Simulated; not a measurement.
# Nb2O5: the cost of one run

Computed with an electronic-structure code (DFT PBEsol, scalar-relativistic, plane waves, PAW, unless a step's input says otherwise).

## 1. The structure to begin with

Symmetry: C2/m, No. 12, monoclinic system. Conventional cell: a = 12.868 Å, b = 3.820 Å, c = 3.958 Å, α = 90.00°, β = 90.66°, γ = 90.00°. Nb (site symmetry m) is surrounded by 6 O at 1.78 to 2.19 Å. Around O (site symmetry m) lie 2 Nb at 1.78 to 2.17 Å. O (site symmetry 2/m) is surrounded by 2 Nb at 1.90 Å. O (site symmetry m) has 3 Nb at 1.99 to 2.19 Å in its first shell of neighbours.

Structure file:

```cif
data_structure
_symmetry_space_group_name_H-M 'C2/m'
_symmetry_Int_Tables_number 12
_cell_length_a 12.8682
_cell_length_b 3.8204
_cell_length_c 3.9583
_cell_angle_alpha 90.000
_cell_angle_beta 90.661
_cell_angle_gamma 90.000
_cell_volume 194.59
loop_
_atom_site_label
_atom_site_type_symbol
_atom_site_symmetry_multiplicity
_atom_site_Wyckoff_symbol
_atom_site_fract_x
_atom_site_fract_y
_atom_site_fract_z
_atom_site_occupancy
Nb1 Nb 4 i 0.35338 0.50000 0.93762 1
O1 O 4 i 0.35114 0.50000 0.48675 1
O2 O 2 a 0.00000 0.00000 0.00000 1
O3 O 4 i 0.18485 0.50000 0.00376 1
```

It goes back to an entry of the Materials Project, which need not be the stable form.

It is the result of an earlier relaxation at this level (volume 13.90 Å³/atom; gap on the mesh: 2.17 eV).

## 2. The reference: the undisturbed cell on the scan's mesh

File input.yaml:

```yaml
crystal:
  lattice:
    - [6.4340886046, -1.9102044679, 0.0101819133]
    - [6.4340886046, 1.9102044679, 0.0101819133]
    - [-0.0519054324, 0.0, 3.9579913988]
  atoms:
    - { symbol: Nb, position: [0.8533779805, 0.8533779805, 0.9376219941] }
    - { symbol: Nb, position: [0.1466220195, 0.1466220195, 0.0623780059] }
    - { symbol: O, position: [0.851142377, 0.851142377, 0.4867474186] }
    - { symbol: O, position: [0.148857623, 0.148857623, 0.5132525814] }
    - { symbol: O, position: [0.0, 0.0, 0.0] }
    - { symbol: O, position: [0.6848451587, 0.6848451587, 0.0037574698] }
    - { symbol: O, position: [0.3151548413, 0.3151548413, 0.9962425302] }
basis:
  ecutwfc: 420
kpoints:
  mp_grid: { grid: [6, 6, 6] }
hamiltonian:
  xc: pbesol
scf:
  occupations: { method: gaussian, width: 0.05 }
output:
  forces: true
  stress: true
  eigenvalues: true
```

Command:

```
> dft run input.yaml --threads 2 --pin off --max-ram 5120MiB --backend cpu --events-out ev --progress --plain --runs-dir out
```

What time and memory should one allow on 2 threads of AMD EPYC 9R45 (Zen 5), shared host?

About 2.1 s, with a peak of 0.52 GiB.
